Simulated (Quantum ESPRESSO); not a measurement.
A calculation with Quantum ESPRESSO 7.5 of SnAs (ASE script, Cartesian positions):

Contents of run.py:

```python
import numpy as np
from ase.calculators.espresso import Espresso, EspressoProfile
from ase.io import read

atoms = read('SnAs.xyz')

input_data = {
    'control': {'calculation': 'scf', 'prefix': 'pwscf', 'outdir': './tmp', 'tprnfor': True, 'tstress': True, 'disk_io': 'nowf'},
    'system': {'ecutwfc': 68.0, 'ecutrho': 544.0, 'nbnd': 16, 'occupations': 'smearing', 'smearing': 'fd', 'degauss': 0.00367493},
    'electrons': {'conv_thr': 4e-10, 'electron_maxstep': 120, 'mixing_beta': 0.5},
}
pseudopotentials = {'Sn': 'sn_pbesol_v1.4.uspp.F.UPF', 'As': 'as_pbesol_v1.uspp.F.UPF'}
profile = EspressoProfile(command='mpirun -n 2 pw.x -nk 2', pseudo_dir='pseudo')
dft = Espresso(profile=profile, input_data=input_data, pseudopotentials=pseudopotentials, kpts=(8, 8, 8), koffset=(0, 0, 0))
atoms.calc = dft

print(f'energy {atoms.get_potential_energy():.8f} eV')
print('forces (eV/A)')
print(np.round(atoms.get_forces(), 6))
print('stress (eV/A^3, Voigt)')
print(np.round(atoms.get_stress(), 8))
print(f'Fermi level {dft.get_fermi_level():.4f} eV')
```

Contents of SnAs.xyz:

```xyz
2
Lattice="0.0000000000 2.8405000000 2.8405000000 2.8405000000 0.0000000000 2.8405000000 2.8405000000 2.8405000000 0.0000000000" Properties=species:S:1:pos:R:3 pbc="T T T"
Sn     0.0000000000      0.0000000000      0.0000000000
As     2.8405000000      2.8405000000      2.8405000000
```

Potentials or basis: GBRV 1.5 PBEsol.

The run is started by

```console
$ OMP_NUM_THREADS=1 python run.py
```

Problem. Write the same calculation in another form: native input, structure typed inline.

Solution. As run:

The input pw.in:

```
&CONTROL
  calculation = 'scf'
  prefix = 'pwscf'
  outdir = './tmp'
  pseudo_dir = './pseudo'
  tprnfor = .true.
  tstress = .true.
  disk_io = 'low'
/
&SYSTEM
  ibrav = 0
  nat = 2
  ntyp = 2
  ecutwfc = 68
  ecutrho = 544
  nbnd = 16
  occupations = 'smearing'
  smearing = 'fd'
  degauss = 0.00367493
/
&ELECTRONS
  conv_thr = 4d-10
  electron_maxstep = 120
  mixing_beta = 0.5
/
ATOMIC_SPECIES
Sn   118.7100 sn_pbesol_v1.4.uspp.F.UPF
As    74.9216 as_pbesol_v1.uspp.F.UPF
CELL_PARAMETERS angstrom
   0.0000000000    2.8405000000    2.8405000000
   2.8405000000    0.0000000000    2.8405000000
   2.8405000000    2.8405000000    0.0000000000
ATOMIC_POSITIONS crystal
Sn     0.0000000000    0.0000000000    0.0000000000
As     0.5000000000    0.5000000000    0.5000000000
K_POINTS automatic
8 8 8 0 0 0
```

The input pp_density.in:

```
&INPUTPP
  prefix = 'pwscf'
  outdir = './tmp'
  filplot = 'density.dat'
  plot_num = 0
/
&PLOT
  nfile = 1
  filepp(1) = 'density.dat'
  iflag = 3
  output_format = 6
  fileout = 'density.cube'
/
```

The input pp_potential.in:

```
&INPUTPP
  prefix = 'pwscf'
  outdir = './tmp'
  filplot = 'potential.dat'
  plot_num = 11
/
&PLOT
  nfile = 1
  filepp(1) = 'potential.dat'
  iflag = 3
  output_format = 6
  fileout = 'potential.cube'
/
```

Potentials or basis: GBRV 1.5 PBEsol.

Run with:

```sh
$ OMP_NUM_THREADS=1 mpirun -n 2 pw.x -nk 2 -in pw.in > pw.out
$ OMP_NUM_THREADS=1 mpirun -n 1 pp.x -in pp_density.in > pp_density.out
$ OMP_NUM_THREADS=1 mpirun -n 1 pp.x -in pp_potential.in > pp_potential.out
```

Both were run:

|  | ASE script, Cartesian positions | native input, structure typed inline |
| --- | --- | --- |
| Pressure | 1.3 GPa | 1.3 GPa |
| Band gap on the k mesh | none (metal or under the smearing width) | none (metal or under the smearing width) |

Keys that steer only the numerical path or the files written may differ.

Run times: of two timed runs behind this (PBEsol single point; inputs of 2 atoms), the shorter took 20 s of wall time and the longer 23 s, on 2 MPI ranks of Arm Neoverse V2. The hosts were shared with other jobs.
